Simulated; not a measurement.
Runs of the program on Cu2O (Cuprite). Symmetry: Pn-3m, No. 224, cubic system. The conventional cell has a = 4.260 Å, b = 4.260 Å, c = 4.260 Å, α = 90.00°, β = 90.00°, γ = 90.00°. Cu (site symmetry -3m) has 2 O at 1.84 Å as nearest neighbours. O (site symmetry -43m) has 4 Cu at 1.84 Å as nearest neighbours.

| task | level | cell | points for each segment of the path | gap on the mesh (eV) | pressure (GPa) | relaxed volume (Å³/atom) |
| --- | --- | --- | --- | --- | --- | --- |
| relaxation of cell and atoms | revPBE | relaxed | - | - | 0.0 | 13.61 |
| relaxation of cell and atoms | PBEsol+D3(BJ) | relaxed | - | 0.63 | 0.0 | (a) |
| relaxation of cell and atoms | revPBE+D3(BJ) | relaxed | - | (b) | 0.0 | 12.74 |
| relaxation of cell and atoms | BLYP | relaxed | - | 0.50 | 0.0 | 13.86 |
| relaxation of cell and atoms | RPBE+D4 | relaxed | - | 0.54 | 0.0 | 12.85 |
| band structure | BLYP | as given | 14 | 0.66 | 8.5 | - |

Alike in all rows: potentials or basis built-in PAW; no spin polarisation; k mesh 6 × 6 × 6; cutoff (eV) 420; smearing fermi-dirac 0.05 eV.

Problem. Estimate the missing entries.

Solution. (a) 12.21; (b) 0.56.

Caveats: the PAW data sets come from PBE, with cores solved anew for the run's functional, which leaves a small shift of forces and pressure; the plane-wave basis is chosen anew once the cell has moved, so the energies of steps on either side of that aren't comparable (some runs); the run has no spin polarisation (some runs).

A k mesh can miss the band edges.

Runs at the PBE level aren't shown here.

Wall time of the runs with 6 atoms in the input: BLYP band structure, 12 s; revPBE+D3(BJ) cell relaxation, 17 s; RPBE+D4 cell relaxation, 22 s; PBEsol+D3(BJ) cell relaxation, 29 s; revPBE cell relaxation, 30 s; BLYP cell relaxation, 40 s. They ran on 2 threads of Intel Xeon at 2.5 GHz (Skylake/Cascade Lake). The times give a sense of scale, and aren't a controlled comparison. The hosts were shared with other jobs. The program was a development build.
